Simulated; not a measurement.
# A sublattice moved along a line in CdTe

Method: DFT PBE, scalar-relativistic, plane waves, PAW. Cutoff 420 eV, Γ-centred 6×6×4 k-points, Gaussian smearing of 0.05 eV. Spin–orbit coupling is left out, which matters for the heavy elements here. No spin polarisation. Energies are free energies at this smearing, counted from the undisturbed cell; pressure is positive in compression.

The starting cell (relaxed at this level; this wurtzite form isn't the usual structure):

```
CELL_PARAMETERS angstrom
4.67673 0.00000 0.00000
-2.33837 4.05017 0.00000
0.00000 0.00000 7.66549
ATOMIC_POSITIONS crystal
Cd 0.33333 0.66667 0.00022
Cd 0.66667 0.33333 0.50022
Te 0.33333 0.66667 0.37478
Te 0.66667 0.33333 0.87478
```

Every Te atom is moved by x along the Cartesian unit vector (-0.816, -0.471, 0.335); the cell and all other atoms stay fixed.

```
  x (Å)  ΔE (meV/cell) force along x on the moved atoms (eV/Å) pressure (GPa) gap on the mesh (eV)
-0.1000           36.0                                     0.70             0.1                  0.58
-0.0500            9.2                                        ?             0.0                     ?
 0.0000            0.0                                     0.00             0.0                  0.61
 0.0250            2.4                                    -0.19             0.0                  0.62
 0.0750           22.0                                    -0.60             0.1                  0.61
 0.1000           39.7                                    -0.82             0.1                  0.60
```

**Question.** Give the withheld values.

**Answer.** force along x on the moved atoms (eV/Å) at x (Å) = -0.0500: 0.36; gap on the mesh (eV) at x (Å) = -0.0500: 0.60.

Cost: 6 runs of about 2 core-minutes in all, on Intel Xeon Platinum 8259CL (Skylake/Cascade Lake) (shared hosts).